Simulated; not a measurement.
## Calculated ³⁵Cl nuclear quadrupole resonance for K2TiCl6

Cell: a COD entry, whose atoms a relaxation with PBE at fixed cell left in place.

Space group Fm-3m (No. 225); a = 9.7920 Å.

```
site  Wyckoff  site symmetry       x       y       z
   K       8c           -43m  0.2500  0.2500  0.2500
  Ti       4a           m-3m  0.0000  0.0000  0.0000
  Cl      24e           4m.m  0.2400  0.5000  0.5000
```

One atom of each set is listed; the run and its k-mesh use a cell of 9 atoms with edges of 6.92, 6.92, 6.92 Å.

The numbers come from a DFT calculation (PBE, plane waves and PAW, scalar-relativistic, 420 eV cutoff, Γ-centred 5×5×5 k-points, Fermi–Dirac smearing 0.02 eV).

³⁵Cl: I = 3/2, Q = -81.12 mb (year-2017 value). Static lattice, zero field.

(1) Predict the zero-field ³⁵Cl lines of each site.

(2) And for ³⁷Cl (I = 3/2, Q = -63.93 mb) on Cl?

Results:

(1) For I = 3/2 there is one line, ν = (|C_Q|/2)(1 + η²/3)^½.

```tsv
site	atoms	V_zz (10²¹ V/m²)	C_Q (MHz)	η	line frequencies (MHz)
Cl	6	7.11	-13.9	0.00	6.97
```

(2) C_Q scales with Q to -11.0 MHz, with lines at 5.50 MHz.

An axis of threefold or higher order runs through Cl, so V_zz lies along it and η is zero.

The relaxation (2 steps) took 11 s of wall time (11 s of CPU time) and 0.53 GiB at its peak, on 1 thread of Arm Neoverse V2 (aarch64; 8 cores open to the job, memory cap 2.5 GiB, no GPU), a shared host with a load of 0.3 a core.
